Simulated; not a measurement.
# Ga2O3: H on a O site

Aim: put H on a O site into a supercell of Ga2O3, relax it, and see where its spin, its levels and any extra charge sit.

Method: DFT PBE, scalar-relativistic, plane waves, PAW.

## (1) The starting structure

It takes space group C2/m (No. 12, monoclinic). The conventional cell has a = 12.214 Å, b = 3.037 Å, c = 5.798 Å, α = 90.00°, β = 103.83°, γ = 90.00°. Around Ga (site symmetry m) lie 4 O at 1.83 to 1.86 Å. Ga (site symmetry m) has 6 O at 1.94 to 2.07 Å as nearest neighbours. O (site symmetry m) has 3 Ga at 1.83 to 1.94 Å as nearest neighbours. O (site symmetry m) is surrounded by 4 Ga at 1.86 to 2.07 Å.

Structure file:

```
CELL_PARAMETERS angstrom
0.00000 -6.07420 0.00000
4.72101 1.51855 5.63001
-7.49299 1.51855 5.63001
ATOMIC_POSITIONS crystal
Ga 0.19865 0.48780 0.30680
Ga 0.44865 0.98780 0.80680
Ga 0.69865 0.48780 0.30680
Ga 0.94865 0.98780 0.80680
Ga 0.05135 0.01220 0.19320
Ga 0.30135 0.51220 0.69320
Ga 0.55135 0.01220 0.19320
Ga 0.80135 0.51220 0.69320
Ga 0.07851 0.81567 0.49835
Ga 0.32850 0.31567 0.99835
Ga 0.57851 0.81567 0.49835
Ga 0.82851 0.31567 0.99835
Ga 0.17150 0.68433 0.00165
Ga 0.42150 0.18433 0.50165
Ga 0.67149 0.68433 0.00165
Ga 0.92149 0.18433 0.50165
O 0.02745 0.21940 0.89040
O 0.52745 0.21940 0.89040
O 0.27745 0.71940 0.39040
O 0.77745 0.71940 0.39040
O 0.22255 0.28060 0.60960
O 0.72255 0.28060 0.60960
O 0.47255 0.78060 0.10960
O 0.97255 0.78060 0.10960
O 0.14080 0.45490 0.10830
O 0.39080 0.95490 0.60830
O 0.64080 0.45490 0.10830
O 0.89080 0.95490 0.60830
O 0.10920 0.04510 0.39170
O 0.35920 0.54510 0.89170
O 0.60920 0.04510 0.39170
O 0.85920 0.54510 0.89170
O 0.06415 0.62420 0.63240
O 0.56415 0.62420 0.63240
O 0.31415 0.12420 0.13240
O 0.81415 0.12420 0.13240
O 0.18585 0.87580 0.86760
O 0.68585 0.87580 0.86760
O 0.43585 0.37580 0.36760
O 0.93585 0.37580 0.36760
```

The runs take a perfect supercell of 40 atoms; the defect goes to fractional position (0.027, 0.219, 0.890).

## (2) The perfect supercell

Input file input.yaml:

```yaml
crystal:
  lattice:
    - [0.0, -6.0742, -1.0e-06]
    - [4.721011, 1.51855, 5.630009]
    - [-7.492989, 1.51855, 5.630009]
  atoms:
    - { symbol: Ga, position: [0.19865, 0.4878, 0.3068] }
    - { symbol: Ga, position: [0.44865, 0.9878, 0.8068] }
    - { symbol: Ga, position: [0.69865, 0.4878, 0.3068] }
    - { symbol: Ga, position: [0.94865, 0.9878, 0.8068] }
    - { symbol: Ga, position: [0.05135, 0.0122, 0.1932] }
    - { symbol: Ga, position: [0.30135, 0.5122, 0.6932] }
    - { symbol: Ga, position: [0.55135, 0.0122, 0.1932] }
    - { symbol: Ga, position: [0.80135, 0.5122, 0.6932] }
    - { symbol: Ga, position: [0.078505, 0.81567, 0.49835] }
    - { symbol: Ga, position: [0.328505, 0.31567, 0.99835] }
    - { symbol: Ga, position: [0.578505, 0.81567, 0.49835] }
    - { symbol: Ga, position: [0.828505, 0.31567, 0.99835] }
    - { symbol: Ga, position: [0.171495, 0.68433, 0.00165] }
    - { symbol: Ga, position: [0.421495, 0.18433, 0.50165] }
    - { symbol: Ga, position: [0.671495, 0.68433, 0.00165] }
    - { symbol: Ga, position: [0.921495, 0.18433, 0.50165] }
    - { symbol: O, position: [0.02745, 0.2194, 0.8904] }
    - { symbol: O, position: [0.52745, 0.2194, 0.8904] }
    - { symbol: O, position: [0.27745, 0.7194, 0.3904] }
    - { symbol: O, position: [0.77745, 0.7194, 0.3904] }
    - { symbol: O, position: [0.22255, 0.2806, 0.6096] }
    - { symbol: O, position: [0.72255, 0.2806, 0.6096] }
    - { symbol: O, position: [0.47255, 0.7806, 0.1096] }
    - { symbol: O, position: [0.97255, 0.7806, 0.1096] }
    - { symbol: O, position: [0.1408, 0.4549, 0.1083] }
    - { symbol: O, position: [0.3908, 0.9549, 0.6083] }
    - { symbol: O, position: [0.6408, 0.4549, 0.1083] }
    - { symbol: O, position: [0.8908, 0.9549, 0.6083] }
    - { symbol: O, position: [0.1092, 0.0451, 0.3917] }
    - { symbol: O, position: [0.3592, 0.5451, 0.8917] }
    - { symbol: O, position: [0.6092, 0.0451, 0.3917] }
    - { symbol: O, position: [0.8592, 0.5451, 0.8917] }
    - { symbol: O, position: [0.06415, 0.6242, 0.6324] }
    - { symbol: O, position: [0.56415, 0.6242, 0.6324] }
    - { symbol: O, position: [0.31415, 0.1242, 0.1324] }
    - { symbol: O, position: [0.81415, 0.1242, 0.1324] }
    - { symbol: O, position: [0.18585, 0.8758, 0.8676] }
    - { symbol: O, position: [0.68585, 0.8758, 0.8676] }
    - { symbol: O, position: [0.43585, 0.3758, 0.3676] }
    - { symbol: O, position: [0.93585, 0.3758, 0.3676] }
basis:
  ecutwfc: 420
  fft_grid_basis: typed
kpoints:
  mp_grid: { grid: [2, 2, 1] }
hamiltonian:
  xc: pbe
  pseudopotentials: { kind: paw }
scf:
  occupations: { method: gaussian, width: 0.05 }
output:
  forces: true
  stress: false
  eigenvalues: true
  bader: false
  write_density: true
  volumetric_format: npy
```

Command:

```
> dft run input.yaml --threads 4 --pin off --max-ram 10240MiB --backend cpu --events-out ev --progress --plain --runs-dir out
```

Output, shortened:

```text
Warning: RAYON_NUM_THREADS=4 ignored (pool sized by the plan → 4); use --threads N
[...]
Pseudopotentials: kind: paw
Pseudopotential: Ga, paw, valence charge 13, recommended cutoff 420 eV (normal), Ga.paw
Pseudopotential: O, paw, valence charge 6, recommended cutoff 420 eV (normal), O.paw
Functional definition: PBE
[...]
Crystal: 40 atoms, lattice volume = 417.692 Å³
Basis set: ecut = 420 eV, 8183 PW (Γ), exchange–correlation on 90×108×128 points (8 copies of the dense FFT grid, shifted against one another)
Bands: 216, of which v1, the nominal top of the filled ones, is band 176 counted from 1 (175 counted from 0)
Symmetry: 8 space group operations
Space group: C2/m (ITA 12), of the structure as read, at distance tolerance 7.5e-5 Å
[...]
SCF iter   7: F=-74159.723568 eV  HF=-74159.723568 eV  |F-HF|=4.07e-9  |Δ(HF+E_count)|=   1.86e-7  Δρ=2.98e-6  dr2=3.37e-8  ethr=2.84e-11  ⟨swp⟩=8.8  Hψ=3325  notcnv=0
[...]
SCF converged after 7 iterations
Free energy (F): -74159.723568 eV
[...]
E sigma→0 (E₀):  -74159.723568 eV
Fermi energy:    9.442352 eV
[...]
--- Forces (eV/Å), atoms counted from 1 ---
  atom   1  Ga     0.10252926     0.00080564     0.06159612
  atom   2  Ga     0.10252926     0.00080564     0.06159612
  atom   3  Ga     0.10252926     0.00080564     0.06159612
  atom   4  Ga     0.10252926     0.00080564     0.06159612
  atom   5  Ga    -0.10252926    -0.00080564    -0.06159612
  atom   6  Ga    -0.10252926    -0.00080564    -0.06159612
  atom   7  Ga    -0.10252926    -0.00080564    -0.06159612
  atom   8  Ga    -0.10252926    -0.00080564    -0.06159612
[...]
--- Band table (eV) ---
[...]
```

Wall time 11 s (4 threads of Intel Xeon Platinum 8259CL at 2.50GHz (Skylake/Cascade Lake), shared host); peak memory 1.8 GiB.

(Continued in part 2 of 4.)
